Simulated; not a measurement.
Bands of MgSe

```xyz
2
Lattice="0.0000 2.7255 2.7255 2.7255 0.0000 2.7255 2.7255 2.7255 0.0000" Properties=species:S:1:pos:R:3 pbc="T T T"
Mg    0.0000    0.0000    0.0000
Se    2.7255    2.7255    2.7255
```

Atoms are numbered in the order listed.

The cell comes from COD entry 9008673, which wasn't checked; take it as a given geometry. It is an old determination, and later ones may differ.

Theory: DFT, r2SCAN, all-electron LAPW, scalar-relativistic.

Numerical set-up: a Γ-centred 8×8×8 k mesh, Fermi–Dirac smearing of 0.02 eV, basis error target 0.5 meV/atom, no spin polarisation.

Points in fractions of the reciprocal vectors of this cell: Γ (0, 0, 0), X (0.5, 0, 0.5), U (0.625, 0.25, 0.625), K (0.375, 0.375, 0.75), L (0.5, 0.5, 0.5), W (0.5, 0.25, 0.75). The path joins them by straight lines in the order Γ–X–U–K–Γ–L–W–X; legs that retrace an earlier one aren't tabulated. Energies are in eV from the top of the valence band.

Question: Metal or insulator at this level of theory?

Answer: An insulator or semiconductor: gap 2.50 eV, indirect from Γ to X (0.5, 0, 0.5).

Question: Tabulate bands 13 to 19, counted from the lowest band of the run, along the path.

Answer: 
```tsv
k (1/Å)	point	band 13	band 14	band 15	band 16	band 17	band 18	band 19
0.00	Γ	-43.44	-13.39	0.00	0.00	0.00	3.53	8.03
0.23		-43.44	-13.27	-0.77	-0.24	-0.24	4.44	7.34
0.46		-43.44	-12.94	-2.08	-0.77	-0.77	5.34	6.21
0.69		-43.44	-12.48	-3.23	-1.31	-1.31	4.05	5.29
0.92		-43.44	-12.06	-4.03	-1.69	-1.69	2.91	4.72
1.15	X	-43.44	-11.89	-4.32	-1.82	-1.82	2.50	4.53
1.23		-43.44	-11.89	-4.30	-1.93	-1.80	2.59	4.63
1.32		-43.44	-11.88	-4.24	-2.21	-1.76	2.83	4.94
1.40		-43.44	-11.88	-4.14	-2.58	-1.69	3.12	5.46
1.48		-43.44	-11.88	-4.00	-2.97	-1.59	3.41	6.15
1.56	U	-43.44	-11.89	-3.82	-3.33	-1.47	3.71	6.93
1.70		-43.44	-11.90	-3.78	-3.33	-1.59	4.18	7.34
1.84		-43.44	-11.91	-3.84	-3.10	-1.89	4.99	7.17
1.98		-43.44	-11.91	-3.84	-3.10	-1.89	4.99	7.17
2.12		-43.44	-11.90	-3.78	-3.33	-1.59	4.18	7.34
2.27	K	-43.44	-11.89	-3.82	-3.33	-1.47	3.71	6.93
2.51		-43.44	-12.05	-3.94	-3.07	-1.00	4.72	8.24
2.76		-43.44	-12.42	-3.66	-2.10	-0.50	5.88	7.36
3.00		-43.44	-12.89	-2.58	-1.07	-0.16	5.73	7.39
3.24		-43.44	-13.25	-1.02	-0.29	-0.03	4.45	7.60
3.49	Γ	-43.44	-13.39	0.00	0.00	0.00	3.53	8.03
3.69		-43.44	-13.30	-0.80	-0.07	-0.07	4.18	7.80
3.89		-43.44	-13.05	-2.25	-0.24	-0.24	4.87	8.05
4.09		-43.44	-12.69	-3.62	-0.42	-0.42	4.82	7.40
4.29		-43.44	-12.36	-4.61	-0.56	-0.56	4.62	6.91
4.49	L	-43.44	-12.22	-4.97	-0.61	-0.61	4.54	6.74
4.65		-43.44	-12.19	-4.88	-1.00	-0.71	4.97	6.30
4.81		-43.44	-12.10	-4.63	-1.82	-1.00	5.65	5.76
4.98		-43.44	-11.99	-4.23	-2.61	-1.50	5.28	6.47
5.14		-43.44	-11.89	-3.72	-3.16	-2.10	5.19	7.18
5.30	W	-43.44	-11.85	-3.35	-3.35	-2.51	5.20	7.77
5.42		-43.44	-11.85	-3.69	-2.97	-2.45	4.77	7.11
5.53		-43.44	-11.86	-3.96	-2.57	-2.30	3.97	6.10
5.65		-43.44	-11.87	-4.16	-2.20	-2.09	3.23	5.27
5.76		-43.44	-11.88	-4.28	-1.92	-1.90	2.69	4.72
5.88	X	-43.44	-11.89	-4.32	-1.82	-1.82	2.50	4.53
```

The run behind this (2 atoms in its input) needed 10 s of wall time on one thread (processor not recorded). The program was a development build.
